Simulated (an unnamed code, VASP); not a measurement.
# Two plane-wave programs on SbPt

```xyz
4
Lattice="4.1200 0.0000 0.0000 -2.0600 3.5680 0.0000 0.0000 0.0000 5.4700" Properties=species:S:1:pos:R:3 pbc="T T T"
Pt    0.0000    0.0000    2.7350
Pt    0.0000    0.0000    0.0000
Sb    2.0600    1.1893    4.1025
Sb    0.0000    2.3787    1.3675
```

Alike in both runs: task single point; functional PBEsol; k mesh 8 × 8 × 5; occupations fermi-dirac, width 0.05 eV; no spin polarisation.

|  | VASP | unnamed code |
| --- | --- | --- |
| version | VASP 6.6.1 | unnamed code |
| potentials or method | VASP PAW PBE potentials, release 64 (Pt, Sb) | unnamed-code PAW |
| plane-wave cutoff (eV) | 520 | 420 |
| valence electrons in the cell | 30 | 66 |

The unnamed code gave:

- gap on the k mesh at the Fermi level (eV): none
- pressure (GPa): 3.6
- largest component of the traceless stress (GPa): 0.44

**Question.** Estimate VASP's values.

**Answer.** gap on the k mesh at the Fermi level (eV): none; pressure (GPa): 3.4; largest component of the traceless stress (GPa): 0.45.

A gap of «none» marks a metal or a gap that the smearing closes. The two sets of potentials don't hold the same shells in valence.

Caveats: the PAW data sets were made with another functional, which shifts forces and pressure a little (VASP); the PAW data sets come from PBE, with cores solved anew for the run's functional, which leaves a small shift of forces and pressure (unnamed code). Spin-orbit coupling is left out, which matters for the levels of Pt, Sb.

How long it took:

- unnamed code: 2.6 s of wall time on 2 threads of an Arm Neoverse V1, started by `dft run input.yaml --threads 2 --pin off --max-ram 5632MiB --backend cpu --events-out ev --progress --plain --runs-dir out`.

Each time is that of a single run on a shared host, so it is rough. A run may also have computed things that aren't shown. The unnamed code was a development build. These times show the scale of the cost.
